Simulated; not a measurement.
The system is LaSbTe.

```
La Te Sb
1.0
     4.40987    0.00000    0.00000
     0.00000    4.40987    0.00000
     0.00000    0.00000    9.73998
La Te Sb
2 2 2
Direct
  0.50000 0.00000 0.27768
  0.00000 0.50000 0.72232
  0.50000 0.00000 0.62747
  0.00000 0.50000 0.37253
  0.50000 0.50000 0.00000
  0.00000 0.00000 0.00000
```

The cell is a database's computed one.

- Program: an electronic-structure code
- Task: single point
- Functional: PBE
- Potentials or basis: built-in PAW
- Cutoff: 420 eV (not typed: the program's choice for these potentials)
- k mesh: 6 × 6 × 3
- Occupations: fermi-dirac, width 0.05 eV
- Spin: no spin polarisation

On this cell: pressure 0.0 GPa; largest force 0.026 eV/Å; band gap on the k mesh none (metal or under the smearing width).

The same run follows on a disturbed copy (atoms moved at random, drawn with an rms of 0.05 Å):

```
La Te Sb
1.0
     4.40987    0.00000    0.00000
     0.00000    4.40987    0.00000
     0.00000    0.00000    9.73998
La Te Sb
2 2 2
Direct
  0.50207 0.99083 0.27820
  0.99779 0.48798 0.72105
  0.50356 0.01215 0.62787
  0.00152 0.49410 0.36655
  0.50789 0.50445 0.99440
  0.00928 0.99507 0.99985
```

Problem. What does the disturbed cell give?

Solution. The energy (extrapolated to zero smearing) moves by +6.6 meV/atom; pressure 0.2 GPa; largest force 0.486 eV/Å; band gap on the k mesh none (metal or under the smearing width).

Forces on the atoms (eV/Å):
```
La   0.021  0.115 -0.194
La   0.148  0.438 -0.010
Te  -0.100 -0.463 -0.108
Te   0.016 -0.018  0.180
Sb  -0.050 -0.054  0.156
Sb  -0.035 -0.018 -0.022
```

Stress tensor (GPa, compression positive):
```
 0.54  0.04  0.03
 0.04  0.47  0.20
 0.03  0.20 -0.52
```

Of two timed runs behind this (PBE single point; inputs of 6 atoms), the shorter took 11 s of wall time and the longer 48 s, on 2 threads of Arm Neoverse V1. Launch command: `dft run input.yaml --threads 2 --pin off --max-ram 5120MiB --backend cpu --events-out ev --progress --plain --runs-dir out`. The hosts were shared, so the times are rough. The program was a development build.
